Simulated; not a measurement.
Relaxed lattice of NbP₂ against the dispersion correction

Method: plane-wave DFT with PAW (420 eV, 500 eV for r²SCAN). Each run relaxes cell and atoms to zero pressure from this start:

```
CELL_PARAMETERS angstrom
4.44400 -1.65186 0.00000
4.44400 1.65186 0.00000
-3.68224 0.00000 6.62289
ATOMIC_POSITIONS crystal
Nb 0.84015 0.84015 0.79883
Nb 0.15985 0.15985 0.20117
P 0.59729 0.59729 0.90152
P 0.40271 0.40271 0.09848
P 0.13268 0.13268 0.52639
P 0.86732 0.86732 0.47361
```

```
Γ-centred k-mesh : 12×12×6
occupation rule  : Gaussian smearing, 0.1 eV
spin treatment   : unpolarised
```

Lengths are those of the conventional cell, space group C2/m.

Question: Order by relaxed volume, smallest first.
A. PBEsol, none
B. PBEsol, D3(BJ)+ATM
C. PBEsol, D3(BJ)
D. PBEsol, D4

Answer: C (15.12 Å³/atom), B (15.20 Å³/atom), D (15.39 Å³/atom), A (15.62 Å³/atom).

```csv
dispersion correction,a (Å),b (Å),c (Å),β (°),volume (Å³/atom),gap on mesh (eV)
"PBEsol, none",8.818,3.240,7.495,118.94,15.62,metal
"PBEsol, D3(BJ)",8.750,3.195,7.415,118.93,15.12,metal
"PBEsol, D3(BJ)+ATM",8.761,3.203,7.429,118.93,15.20,metal
"PBEsol, D4",8.786,3.220,7.459,118.94,15.39,metal
```

2 further runs of this set didn't finish or converge.

Cost: 4 runs of about 20 core-minutes in all, on Arm Neoverse V2 (shared hosts).